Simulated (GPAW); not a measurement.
## How the band gap moves from PBE to TASK

Computed band gap (eV) at each level. Gaps hold for the cell as given (a database cell, not always the measured one). They are the smaller of the mesh's gap and, where one was run, the band path's. Brackets give the space group and the cell's volume in Å³ per atom. Among the elements in a form other than the usual one at room conditions: C. Not every cell is the stable form of its formula. Spin polarisation and spin-orbit coupling are off unless named.

- PBE: GPAW (GPAW PAW data sets (gpaw-data 1.2.1)); cutoffs 600 to 800 eV; k meshes of 108 to 2197 points
- TASK: GPAW (GPAW PAW data sets (gpaw-data 1.2.1), made for PBE); cutoffs 600 to 800 eV; k meshes of 108 to 1000 points

| crystal | PBE | TASK |
| --- | --- | --- |
| Si (Fd-3m; 20.16) | 0.58 | 1.04 |
| BP (F-43m; 11.68) | 1.24 | 1.49 |
| SiC (F-43m; 10.35) | 1.35 | 2.00 |
| ZnS (P6_3mc, 4 atoms; 19.60) | 2.24 | 3.97 |
| AlN (F-43m; 10.42) | 3.31 | 4.64 |
| C (P6_3/mmc, 4 atoms; 5.67) | 3.37 | 3.76 |
| BN (F-43m; 5.96) | 4.46 | 5.44 |

Task: How do the values move from PBE?

Result: TASK lies above PBE in 7 of 7 crystals, with a median shift of +0.65 eV (+0.25 eV for BP to +1.73 eV for ZnS); a straight line gives TASK ≈ 1.15 × PBE + 0.48 eV with a scatter of 0.47 eV. The figures use the values as printed. Columns can differ in meshes within a row, which adds scatter of its own. Where several set-ups ran one level, the entry is one near their median; a run lay far from it for BN. Median core time of an entry, rough and on shared hosts of several kinds: PBE 28 s, TASK 82 s.

TASK opens every gap, but the size of the PBE gap is a poor guide to how much. AlN and hexagonal carbon start almost level, at 3.31 and 3.37 eV, yet end at 4.64 and 3.76 eV, so the fitted line is no transferable correction. Bond polarity orders the shifts better: they are small in Si, carbon and nearly nonpolar BP, larger in SiC and larger still in AlN. In polar crystals the valence edge is mainly anion p, while the conduction edge has more cation character. A functional sensitive to the kinetic-energy density can therefore probably separate the two edges more than in a homopolar network, where both draw on the same atoms. ZnS breaks a simple electronegativity order by shifting more than AlN; its filled Zn 3d shell, which pushes up the sulfur p valence edge, may contribute. Against well-known measured gaps, TASK repairs much of PBE's underestimate in Si but leaves BP and SiC clearly too low, so a uniform opening does not mean uniform accuracy.

Wall-clock times with 2 to 4 atoms in the input: PBE band structure (7 runs), 21 s to 2.6 min each; TASK band structure (7 runs), 31 s to 5.2 min each. They ran on one thread of various Arm Neoverse and Intel Xeon processors. This isn't a like-for-like benchmark. The machines were shared, so the times are rough.
